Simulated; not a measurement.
GaSb:

```xyz
2
Lattice="0.0000 3.0590 3.0590 3.0590 0.0000 3.0590 3.0590 3.0590 0.0000" Properties=species:S:1:pos:R:3 pbc="T T T"
Sb    4.5885    4.5885    4.5885
Ga    0.0000    0.0000    0.0000
```

| Quantity | Value |
| --- | --- |
| Program | unnamed code |
| Task | relaxation of cell and atoms |
| Functional | exchange-only PBE |
| Potentials or basis | built-in PAW |
| Cutoff | 420 eV (not typed: the program's choice for these potentials) |
| k mesh | 8 × 8 × 8 |
| Occupations | fermi-dirac, width 0.05 eV |
| Spin | no spin polarisation |

At the start: volume 28.62 Å³/atom.

Problem. How do energy, volume and symmetry change on relaxing?

Solution. It ends after 8 steps and the volume is 36.32 Å³/atom (+26.9 %); space group F-43m (No. 216, to 0.05 Å).

Step by step:
```tsv
step	energy change (eV)	largest force (eV/Å)	volume (Å³)
1	0.0000	0.0000	57.25
2	-0.3336	0.0000	66.04
3	-0.3795	0.0000	70.20
4	-0.3843	0.0000	72.48
5	-0.3844	0.0000	72.30
6	-0.3889	0.0000	72.30
7	-0.3890	0.0000	72.64
8	-0.3890	0.0000	72.64
```

Final structure:
```
Sb Ga
1.0
     0.00000    3.31168    3.31168
     3.31168    0.00000    3.31168
     3.31168    3.31168    0.00000
Sb Ga
1 1
Direct
  0.75000 0.75000 0.75000
  0.00000 0.00000 0.00000
```

Caveat: the volume moved by over 15 %; the plane-wave basis is chosen anew once the cell has moved, so the energies of steps on either side of that aren't comparable; the volume moved by +27 % from the deposited cell, more than functionals usually miss; the PAW data sets come from PBE, with cores solved anew for the run's functional, which leaves a small shift of forces and pressure.

Run time: the run behind this (2 atoms in its input) took 14 s of wall time on 2 threads of Arm Neoverse V2, with a peak memory of 0.37 GiB. The command was `dft run input.yaml --threads 2 --pin off --max-ram 5120MiB --backend cpu --events-out ev --progress --plain --runs-dir out`. The host was shared with other jobs. The program was a development build.
